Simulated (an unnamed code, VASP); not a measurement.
# YN: VASP beside the unnamed code

INCAR

```
SYSTEM = YN
ALGO = Fast
EDIFF = 1E-6
ENCUT = 520
GGA = PS
ISIF = 2
ISMEAR = 0
LASPH = .True.
LCHARG = .False.
LREAL = .False.
LWAVE = .False.
NBANDS = 24
NELM = 100
PREC = Accurate
SIGMA = 0.05
```

The input KPOINTS:

```
k-points
0
Gamma
  12 12 8
  0 0 0
```

File POSCAR:

```
YN
1.0
    4.3500920612      0.0000000000      0.0000000000
   -2.1750460306      3.7672902338      0.0000000000
    0.0000000000      0.0000000000      4.8647108929
Y N
2 2
Direct
    0.3333333300      0.6666666700      0.7500000000
    0.6666666700      0.3333333300      0.2500000000
    0.3333333300      0.6666666700      0.2500000000
    0.6666666700      0.3333333300      0.7500000000
```

Input for the unnamed code:

```yaml
crystal:
  lattice:
    - [4.3500920612, 0.0, 0.0]
    - [-2.1750460306, 3.7672902338, 0.0]
    - [0.0, 0.0, 4.8647108929]
  atoms:
    - { symbol: "Y", position: [0.33333333, 0.66666667, 0.75] }
    - { symbol: "Y", position: [0.66666667, 0.33333333, 0.25] }
    - { symbol: "N", position: [0.33333333, 0.66666667, 0.25] }
    - { symbol: "N", position: [0.66666667, 0.33333333, 0.75] }
basis:
  ecutwfc: 420
kpoints:
  mp_grid: { grid: [12, 12, 8] }
hamiltonian:
  xc: pbesol
scf:
  occupations: { method: gaussian, width: 0.05 }
output:
  forces: true
  stress: true
  eigenvalues: true
```

Alike in both runs: task single point; functional PBEsol; k mesh 12 × 12 × 8; occupations gaussian, width 0.05 eV; no spin polarisation.

|  | VASP | unnamed code |
| --- | --- | --- |
| version | VASP 6.6.1 | unnamed code |
| potentials or method | VASP PAW PBE potentials, release 64 (Y_sv, N) | scalar-relativistic, plane waves, PAW |
| plane-wave cutoff (eV) | 520 | 420 |
| valence electrons in the cell | 32 | 32 |

VASP gave:

```
gap on the k mesh at the Fermi level (eV)       : 0.73
least direct gap on the mesh (eV)               : 0.97
pressure (GPa)                                  : -15.1
largest component of the traceless stress (GPa) : 4.28
```

Problem. Estimate the unnamed code's values.

Solution. gap on the k mesh at the Fermi level (eV): 0.74; least direct gap on the mesh (eV): 0.98; pressure (GPa): -15.0; largest component of the traceless stress (GPa): 4.28.

Caveats: so large a pressure means that the cell lies far from this level's equilibrium, or that cutoff or potentials fall short (VASP); the potentials were made for another functional, which shifts forces and pressure (VASP). A k mesh can miss the band edges.
